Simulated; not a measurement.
## How far is PAW off for Ag2O?

```
Ag O
1.0
     3.07200    0.00000    0.00000
    -1.53600    2.66043    0.00000
     0.00000    0.00000    4.94100
Ag O
2 1
Direct
  0.33333 0.66667 0.25000
  0.66667 0.33333 0.75000
  0.00000 0.00000 0.00000
```

Atom numbers follow the list: Ag1, Ag2, O3.

The conventional cell has a = 3.072 Å, b = 3.072 Å, c = 4.941 Å, α = 90.00°, β = 90.00°, γ = 120.00°. Ag (atom 1) is surrounded by 3 O at 2.16 Å. Around O (atom 3) lie 6 Ag at 2.16 Å.

The cell comes from COD entry 1509684, which wasn't checked; take it as a given geometry. Its inner coordinates are ideal values, not refined ones.

Methods: DFT, PBE, PAW with the program's default frozen-core files, scalar-relativistic; DFT, PBE, all-electron LAPW, scalar-relativistic.

For PAW: a Γ-centred 10×10×6 k mesh, Fermi–Dirac smearing of 0.03 eV, cutoff 420 eV, no spin polarisation. LAPW targets a basis error of 0.5 meV/atom. The runs share mesh, smearing and spin set-up. Plane-wave (PAW) pressures include the program's estimate of the Pulay term.

Stress and pressure are positive in compression.

Levels count from the Fermi level.

PAW results:

```json
{"quantity": "pressure (GPa)", "PAW": "24.47"}
{"quantity": "stress xx (GPa)", "PAW": "25.02"}
{"quantity": "stress zz (GPa)", "PAW": "23.38"}
{"quantity": "force on Ag1, z (eV/Å)", "PAW": "3.464"}
{"quantity": "highest filled level at Γ (eV)", "PAW": "-1.941"}
{"quantity": "lowest empty level at Γ (eV)", "PAW": "0.266"}
{"quantity": "highest filled level at K (eV)", "PAW": "-0.042"}
{"quantity": "lowest empty level at K (eV)", "PAW": "5.652"}
```

Q: What does LAPW (all electrons) give for the same quantities?

A: 
| quantity | LAPW |
| --- | --- |
| pressure (GPa) | 24.51 |
| stress xx (GPa) | 25.06 |
| stress zz (GPa) | 23.42 |
| force on Ag1, z (eV/Å) | 3.467 |
| highest filled level at Γ (eV) | -1.941 |
| lowest empty level at Γ (eV) | 0.266 |
| highest filled level at K (eV) | -0.042 |
| lowest empty level at K (eV) | 5.655 |

Time and hardware: of two timed runs behind this (inputs of 3 atoms), the shorter took 23 s of wall time and the longer 72 s, on one thread (processor not recorded). The program was a development build.
